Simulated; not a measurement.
I:

```xyz
4
Lattice="3.6350 -2.3950 0.0000 3.6350 2.3950 0.0000 0.0000 0.0000 9.7934" Properties=species:S:1:pos:R:3 pbc="T T T"
I     3.6350   -0.7152    3.7646
I     3.6350    1.6799    1.1321
I     3.6350    0.7152    6.0288
I     3.6350   -1.6799    8.6613
```

| Quantity | Value |
| --- | --- |
| Program | unnamed code |
| Task | relaxation of cell and atoms |
| Functional | PBE |
| Potentials or basis | built-in PAW earlier set |
| Cutoff | 620 eV |
| Density cutoff | 2480 eV |
| k mesh | 7 × 7 × 3 |
| Occupations | fermi-dirac, width 0.05 eV |
| Spin | no spin polarisation |

At the start: volume 42.63 Å³/atom.

**Question.** How do energy, volume and symmetry change on relaxing?

**Answer.** It ends after 13 steps and the volume is 51.39 Å³/atom (+20.5 %); space group Cmce (No. 64, to 0.05 Å).

Step by step:
| step | energy change (eV) | largest force (eV/Å) | volume (Å³) |
| --- | --- | --- | --- |
| 1 | 0.0000 | 0.8617 | 170.52 |
| 2 | -0.1279 | 0.1529 | 176.63 |
| 3 | -0.1644 | 0.0540 | 180.30 |
| 4 | -0.1864 | 0.0225 | 182.00 |
| 5 | -0.1953 | 0.0200 | 186.65 |
| 6 | -0.2000 | 0.0057 | 190.42 |
| 7 | -0.2025 | 0.0015 | 194.47 |
| 8 | -0.2026 | 0.0013 | 195.57 |
| 9 | -0.2055 | 0.0013 | 195.57 |
| 10 | -0.2067 | 0.0261 | 198.67 |
| 11 | -0.2079 | 0.0196 | 205.61 |
| 12 | -0.2083 | 0.0021 | 205.55 |
| 13 | -0.2084 | 0.0021 | 205.55 |

Final structure:
```xyz
4
Lattice="4.5332 -2.3121 0.0000 4.5332 2.3121 0.0000 0.0000 0.0000 9.8058" Properties=species:S:1:pos:R:3 pbc="T T T"
I     4.5332   -0.7411    3.7069
I     4.5332    1.5709    1.1960
I     4.5332    0.7411    6.0989
I     4.5332   -1.5709    8.6099
```

Caveat: the volume moved by over 15 %; the plane-wave basis is chosen anew once the cell has moved, so the energies of steps on either side of that aren't comparable.

The PBE cell relaxation behind this (4 atoms in its input) took 3 min of wall time on 2 threads of Arm Neoverse V1, with a peak memory of 0.78 GiB. Command: `dft run input.yaml --threads 2 --pin off --max-ram 5632MiB --backend cpu --events-out ev --progress --plain --runs-dir out`. The host was shared, and the program was a development build.
